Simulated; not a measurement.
Input, command and steps of a relaxation.

```yaml
crystal:
  lattice:
    - [4.1266695298, 0.0, 0.0]
    - [0.0, 4.1266695298, 0.0]
    - [0.0, 0.0, 4.1266695298]
  atoms:
    - { symbol: Ti, position: [0.5, 0.0, 0.5] }
    - { symbol: Ti, position: [0.5, 0.5, 0.0] }
    - { symbol: Ti, position: [0.0, 0.5, 0.5] }
    - { symbol: Al, position: [0.0, 0.0, 0.0] }
    - { symbol: "N", position: [0.5, 0.5, 0.5] }
basis:
  ecutwfc: 420
kpoints:
  mp_grid: { grid: [10, 10, 10] }
hamiltonian:
  xc: pbesol
scf:
  occupations: { method: gaussian, width: 0.1 }
output:
  forces: true
  stress: true
  eigenvalues: true
relax:
  adjacent_minimum: "off"
  f_tol: 0.005
  max_steps: 50
  cell: { stress_tol: 0.05 }
```

```bash
dft run input.yaml --threads 1 --pin off --max-ram 2560MiB --backend cpu --events-out ev --progress --plain --runs-dir out
```

The calculation used DFT PBEsol, scalar-relativistic, plane waves, PAW.

Of 6 frames 5 are shown, positions in Å and forces in eV/Å; the SCF threshold varies from step to step. Steps run on the plane waves of an earlier cell, with a Pulay correction in the pressure. The basis is chosen afresh for the last frame, the zero of the energies, and at times for earlier ones too; energy and pressure step there, also at an unchanged geometry.

```xyz
5
Lattice="4.1267 0.0000 0.0000 0.0000 4.1267 0.0000 0.0000 0.0000 4.1267" Properties=species:S:1:pos:R:3:forces:R:3 pbc="T T T" step=1 free_energy_over_end_meV_per_atom=6.43 pressure_GPa=-4.87
Ti    2.0633    0.0000    2.0633    0.0000    0.0000    0.0000
Ti    2.0633    2.0633    0.0000    0.0000    0.0000    0.0000
Ti    0.0000    2.0633    2.0633    0.0000    0.0000    0.0000
Al    0.0000    0.0000    0.0000    0.0000    0.0000    0.0000
N     2.0633    2.0633    2.0633    0.0000    0.0000    0.0000
5
Lattice="4.0814 0.0000 0.0000 0.0000 4.0814 0.0000 0.0000 0.0000 4.0814" Properties=species:S:1:pos:R:3:forces:R:3 pbc="T T T" step=2 free_energy_over_end_meV_per_atom=-0.29 pressure_GPa=0.63
Ti    2.0407    0.0000    2.0407    0.0000    0.0000    0.0000
Ti    2.0407    2.0407    0.0000    0.0000    0.0000    0.0000
Ti    0.0000    2.0407    2.0407    0.0000    0.0000    0.0000
Al    0.0000    0.0000    0.0000    0.0000    0.0000    0.0000
N     2.0407    2.0407    2.0407    0.0000    0.0000    0.0000
5
Lattice="4.0865 0.0000 0.0000 0.0000 4.0865 0.0000 0.0000 0.0000 4.0865" Properties=species:S:1:pos:R:3:forces:R:3 pbc="T T T" step=3 free_energy_over_end_meV_per_atom=-0.33 pressure_GPa=-0.03
Ti    2.0432    0.0000    2.0432    0.0000    0.0000    0.0000
Ti    2.0432    2.0432    0.0000    0.0000    0.0000    0.0000
Ti    0.0000    2.0432    2.0432    0.0000    0.0000    0.0000
Al    0.0000    0.0000    0.0000    0.0000    0.0000    0.0000
N     2.0432    2.0432    2.0432    0.0000    0.0000    0.0000
5
Lattice="4.0865 0.0000 0.0000 0.0000 4.0865 0.0000 0.0000 0.0000 4.0865" Properties=species:S:1:pos:R:3:forces:R:3 pbc="T T T" step=4 free_energy_over_end_meV_per_atom=0.00 pressure_GPa=-0.07
Ti    2.0432    0.0000    2.0432    0.0000    0.0000    0.0000
Ti    2.0432    2.0432    0.0000    0.0000    0.0000    0.0000
Ti    0.0000    2.0432    2.0432    0.0000    0.0000    0.0000
Al    0.0000    0.0000    0.0000    0.0000    0.0000    0.0000
N     2.0432    2.0432    2.0432    0.0000    0.0000    0.0000
5
Lattice="4.0859 0.0000 0.0000 0.0000 4.0859 0.0000 0.0000 0.0000 4.0859" Properties=species:S:1:pos:R:3:forces:R:3 pbc="T T T" step=6 free_energy_over_end_meV_per_atom=0.00 pressure_GPa=0.00
Ti    2.0430    0.0000    2.0430    0.0000    0.0000    0.0000
Ti    2.0430    2.0430    0.0000    0.0000    0.0000    0.0000
Ti    0.0000    2.0430    2.0430    0.0000    0.0000    0.0000
Al    0.0000    0.0000    0.0000    0.0000    0.0000    0.0000
N     2.0430    2.0430    2.0430    0.0000    0.0000    0.0000
```

The run took 20 s on 1 thread of Intel(R) Xeon(R) 6975P-C (Granite Rapids), on a shared host, peak memory 0.45 GiB.